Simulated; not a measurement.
# Equation of state of AgI

```cif
data_structure
_symmetry_space_group_name_H-M 'P4/nmm:1'
_symmetry_Int_Tables_number 129
_cell_length_a 4.5800
_cell_length_b 4.5800
_cell_length_c 6.0000
_cell_angle_alpha 90.000
_cell_angle_beta 90.000
_cell_angle_gamma 90.000
_cell_volume 125.86
loop_
_atom_site_label
_atom_site_type_symbol
_atom_site_symmetry_multiplicity
_atom_site_Wyckoff_symbol
_atom_site_fract_x
_atom_site_fract_y
_atom_site_fract_z
_atom_site_occupancy
Ag1 Ag 2 a 0.00000 0.00000 0.00000 1
I1 I 2 c 0.50000 0.00000 0.30000 1
```

The runs use the primitive cell with vectors (4.580, 0.000, 0.000), (0.000, 4.580, 0.000), (0.000, 0.000, 6.000) Å, to which the k mesh refers.

The cell is COD entry 1509387, as deposited and not checked against the literature; nothing was relaxed.

Spin–orbit coupling is left out, though it moves levels of the heavy atoms by tenths of an eV or more.

All numbers are computed: DFT, PBEsol, all-electron LAPW, scalar-relativistic; DFT, PBEsol, PAW with the program's default frozen-core files, scalar-relativistic.

For LAPW: a Γ-centred 5×5×4 k mesh, Fermi–Dirac smearing of 0.01 eV, basis error target 1 meV/atom, no spin polarisation. PAW takes a cutoff of 420 eV at this cell (files made with PBE, cores remade for this functional). The runs share mesh, smearing and spin set-up. Plane-wave (PAW) pressures include the program's estimate of the Pulay term.

The cell above is scaled evenly, with fractional coordinates and shape held.

```csv
V/V(cell),V (Å³/atom),"P, LAPW (GPa)","P, PAW (GPa)","gap on the k mesh, LAPW (eV)","free energy over the lowest listed, PAW (meV/atom)"
0.9400,29.577,-0.04,-0.05,1.15,0.0
0.9600,30.206,-0.87,-0.88,1.16,1.9
0.9800,30.835,-1.59,-1.60,1.17,6.8
0.9900,31.150,-1.91,-1.92,1.17,10.2
1.0000,31.465,-2.22,-2.23,1.18,14.3
1.0100,31.779,-2.50,-2.51,1.18,18.9
1.0200,32.094,-2.76,-2.77,1.19,24.1
1.0400,32.723,-3.24,-3.24,1.19,36.0
1.0600,33.352,-3.65,-3.65,1.20,49.5
```

Time and hardware: 18 timed runs behind this (inputs of 4 atoms) took 7.5 to 93 s of wall time each (median 46 s), on one thread of Arm Neoverse V1. Launch command: `dft run input.yaml --threads 1 --pin off --max-ram 6144MiB --backend cpu --events-out ev --progress --plain --runs-dir out`. The hosts were shared, and the program was a development build.
